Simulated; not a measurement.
Relaxed (001) slab cut from V$_{2}$O$_{3}$ (space group R-3c (No. 167)); the slab's formula is V4O7, its outer planes O (top) and O (bottom):

```
CELL_PARAMETERS angstrom
4.77464 0.00000 0.00000
-2.38732 4.13496 0.00000
0.00000 0.00000 29.23026
ATOMIC_POSITIONS crystal
O 0.33689 0.31394 0.26523
O 0.68606 0.02295 0.26523
O 0.97705 0.66311 0.26523
V 0.00000 0.00000 0.29310
V 0.66667 0.33333 0.29517
O 0.33005 0.01027 0.33921
O 0.98973 0.31978 0.33921
O 0.68022 0.66995 0.33921
V 0.33333 0.66667 0.37445
V 0.00000 0.00000 0.38164
O 0.00924 0.66632 0.41939
O 0.33368 0.34292 0.41939
O 0.65708 0.99076 0.41939
V 0.66667 0.33333 0.45601
V 0.33333 0.66667 0.46268
O 0.99139 0.33333 0.50000
O 0.66667 0.65806 0.50000
O 0.34194 0.00861 0.50000
V 0.00000 0.00000 0.53732
V 0.66667 0.33333 0.54399
O 0.67626 0.00034 0.58061
O 0.99966 0.67591 0.58061
O 0.32409 0.32374 0.58061
V 0.33333 0.66667 0.61836
V 0.00000 0.00000 0.62555
O 0.65311 0.65640 0.66079
O 0.34360 0.99671 0.66079
O 0.00329 0.34689 0.66079
V 0.66667 0.33333 0.70483
V 0.33333 0.66667 0.70690
O 0.35628 0.35273 0.73477
O 0.64727 0.00355 0.73477
O 0.99645 0.64372 0.73477
```

Level of theory: DFT PBEsol, scalar-relativistic, plane waves, PAW. Cutoff 420 eV; k points 9×9×1 on the computed 33-atom cell (Γ-centred); Gaussian smearing, width 0.10 eV; collinear spin. A dipole correction removes the field between periodic images along c.

The potential is the smooth part; its values at the atoms depend on the PAW datasets. The run ends with site moments 0.0 0.0 0.0 0.1 0.1 0.0 0.0 0.0 -0.8 0.9 0.0 0.0 0.0 0.7 0.9 0.0 0.0 0.0 0.9 0.7 0.0 0.0 0.0 0.9 -0.8 0.0 0.0 0.0 0.1 0.1 0.0 0.0 0.0 μB.

(1) How does the plane-averaged electrostatic potential energy of an electron run along c, counted from the Fermi level?

Moments started parallel, and an antiferromagnetic order may lie lower.

Answers

(1) z (Å), V (eV) and a bar:
```
     2.92       6.15 ##############################
     3.22       6.15 ##############################
     3.51       6.15 ##############################
     3.80       6.15 ##############################
     4.09       6.15 ##############################
     4.38       6.15 ##############################
     4.68       6.15 ##############################
     4.97       6.14 ##############################
     5.26       6.14 ##############################
     5.55       6.14 ##############################
     5.85       6.12 ##############################
     6.14       6.08 ##############################
     6.43       5.96 ##############################
     6.72       5.55 #############################
     7.02       4.31 ###########################
     7.31      -0.99 ##################
     7.60      -6.90 #######
     7.89     -11.00
     8.18     -11.15
     8.48      -8.65 ####
     8.77      -8.10 #####
     9.06      -6.46 ########
     9.35      -5.03 ###########
     9.65      -6.87 #######
     9.94      -8.59 ####
    10.23      -8.07 #####
    10.52      -6.96 #######
    10.82      -7.55 ######
    11.11      -7.90 ######
    11.40      -7.10 #######
    11.69      -6.47 ########
    11.98      -7.87 ######
    12.28      -8.97 ####
    12.57      -8.10 #####
    12.86      -6.98 #######
    13.15      -7.76 ######
    13.45      -8.25 #####
    13.74      -7.60 ######
    14.03      -6.86 #######
    14.32      -8.07 #####
    14.62      -9.08 ####
    14.91      -8.07 #####
    15.20      -6.86 #######
    15.49      -7.60 ######
    15.78      -8.25 #####
    16.08      -7.76 ######
    16.37      -6.98 #######
    16.66      -8.10 #####
    16.95      -8.97 ####
    17.25      -7.87 ######
    17.54      -6.47 ########
    17.83      -7.10 #######
    18.12      -7.90 ######
    18.42      -7.55 ######
    18.71      -6.96 #######
    19.00      -8.07 #####
    19.29      -8.59 ####
    19.58      -6.87 #######
    19.88      -5.03 ###########
    20.17      -6.46 ########
    20.46      -8.10 #####
    20.75      -8.65 ####
    21.05     -11.15
    21.34     -11.00
    21.63      -6.90 #######
    21.92      -0.99 ##################
    22.21       4.31 ###########################
    22.51       5.55 #############################
    22.80       5.96 ##############################
    23.09       6.08 ##############################
    23.38       6.13 ##############################
    23.68       6.14 ##############################
    23.97       6.14 ##############################
    24.26       6.14 ##############################
    24.55       6.15 ##############################
    24.85       6.15 ##############################
    25.14       6.15 ##############################
    25.43       6.15 ##############################
    25.72       6.15 ##############################
    26.01       6.15 ##############################
    26.31       6.15 ##############################
```

The vacuum level lies 6.15 eV above the Fermi level.

Cost: 1 run of about 26 core-minutes, on AMD EPYC 9R45 (Zen 5) (shared hosts).